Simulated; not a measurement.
The system is Nb2AlC.

```xyz
8
Lattice="3.1226 0.0000 0.0000 -1.5613 2.7042 0.0000 0.0000 0.0000 13.9381" Properties=species:S:1:pos:R:3 pbc="T T T"
Nb    0.0000    1.8028    5.7181
Nb    1.5613    0.9014   12.6871
Nb    1.5613    0.9014    8.2200
Nb    0.0000    1.8028    1.2509
Al    1.5613    0.9014    3.4845
Al    0.0000    1.8028   10.4535
C     0.0000    0.0000    6.9690
C     0.0000    0.0000    0.0000
```

The cell is a database's computed one.

Base run:

```yaml
Program: an electronic-structure code
Functional: PBEsol
Potentials_or_basis: built-in PAW
Cutoff: "420 eV (not typed: the program's choice for these potentials)"
k_mesh: 10 × 10 × 2
Occupations: fermi-dirac, width 0.05 eV
Spin: no spin polarisation
```

Its results: band gap on the k mesh none (metal or under the smearing width); pressure -6.1 GPa; largest force 0.732 eV/Å.

**Question.** The run is repeated on the same cell with these changes: functional from PBEsol to r2SCAN; cutoff from 420 eV (not typed: the program's choice for these potentials) to 500 eV (not typed: the program's choice for these potentials). What comes out?

**Answer.** Band gap on the k mesh none (metal or under the smearing width); pressure -2.4 GPa; largest force 0.416 eV/Å.

Caveats: the PAW data sets come from PBE, with cores solved anew for the run's functional, which leaves a small shift of forces and pressure.

Wall times with 8 atoms in the input: PBEsol single point, 5.4 s on 4 threads of Intel Xeon at 2.5 GHz (Skylake/Cascade Lake); r2SCAN band structure, 32 s on 4 threads of AMD EPYC (Zen 3). Launch command: `dft run input.yaml --threads 4 --pin off --max-ram 11264MiB --backend cpu --events-out ev --progress --plain --runs-dir out`. This isn't a like-for-like benchmark. The hosts were shared, so the times are rough. The program was a development build.
